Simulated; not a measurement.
## NiO₂, before and after

The guess for NiO₂ was made by a generator: random cell by space group and Wyckoff sites (P3m1, No. 156). Its size is a rough estimate.

start.cif

```cif
data_structure
_symmetry_space_group_name_H-M 'P3m1'
_symmetry_Int_Tables_number 156
_cell_length_a 2.7782
_cell_length_b 2.7782
_cell_length_c 4.0530
_cell_angle_alpha 90.000
_cell_angle_beta 90.000
_cell_angle_gamma 120.000
_cell_volume 27.09
loop_
_atom_site_label
_atom_site_type_symbol
_atom_site_symmetry_multiplicity
_atom_site_Wyckoff_symbol
_atom_site_fract_x
_atom_site_fract_y
_atom_site_fract_z
_atom_site_occupancy
Ni1 Ni 1 a 0.00000 0.00000 0.54261 1
O1 O 1 b 0.33333 0.66667 0.53919 1
O2 O 1 a 0.00000 0.00000 0.93254 1
```

Level of theory: DFT PBE, scalar-relativistic, plane waves, PAW. Cutoff 420 eV, Gaussian smearing, Γ-centred meshes. Cell and atoms relax first on a coarse mesh and then on a finer one. In between, the cell is made exact in the group found at 0.06 Å. In metals the finer mesh still leaves noise of several meV/atom or more. The steps can't lower the symmetry of their start. Collinear spin, starting moments Ni 2.0 μB.

end.cif

```cif
data_structure
_symmetry_space_group_name_H-M 'P-6m2'
_symmetry_Int_Tables_number 187
_cell_length_a 3.3238
_cell_length_b 3.3238
_cell_length_c 3.5290
_cell_angle_alpha 90.000
_cell_angle_beta 90.000
_cell_angle_gamma 120.000
_cell_volume 33.76
loop_
_atom_site_label
_atom_site_type_symbol
_atom_site_symmetry_multiplicity
_atom_site_Wyckoff_symbol
_atom_site_fract_x
_atom_site_fract_y
_atom_site_fract_z
_atom_site_occupancy
Ni1 Ni 1 b 0.00000 0.00000 0.50000 1
O1 O 1 d 0.33333 0.66667 0.50000 1
O2 O 1 a 0.00000 0.00000 0.00000 1
```

The symmetry goes from P3m1 (No. 156) to P-6m2 (No. 187). The volume per atom grows by 24.6 %, from 9.0 to 11.3 Å³. The shortest distance goes from 1.58 Å (Ni–O) to 1.76 Å (Ni–O). The energy falls by about 1.2 eV/atom (the start's value is from the coarse mesh).

- Volume per atom: 11.25 Å³
- Density: 4.46 g/cm³
- Energy over the elements: −0.20 eV/atom
- Gap on the 18×18×14 mesh of the 3-atom cell: 0 eV (a metal)
- Net moment per atom: 0.61 μB
- Moment by site: Ni 0.8; O 0.3, 0.6 μB

Formation energies are uncorrected and refer to the elements' standard structures at the same level (O₂ as a molecule).

The last run used collinear spin and Gaussian smearing of 0.10 eV. In such compounds of Ni a zero gap at this level may well be an artefact, since no Hubbard U is applied. The magnetic state reached may not be the lowest. A structure relaxed within its symmetry needn't be a true minimum. In all, the 4 runs took 5.6 min on 1 thread of Arm Neoverse V2, with other jobs on the host. Another cell of NiO2 relaxed alike but without spin, in R-3m (a cell as deposited in COD), lies 0.51 eV/atom lower, so this cell isn't the stable form at this level. Site moments count only spheres around the atoms; the net moment includes the space between them.
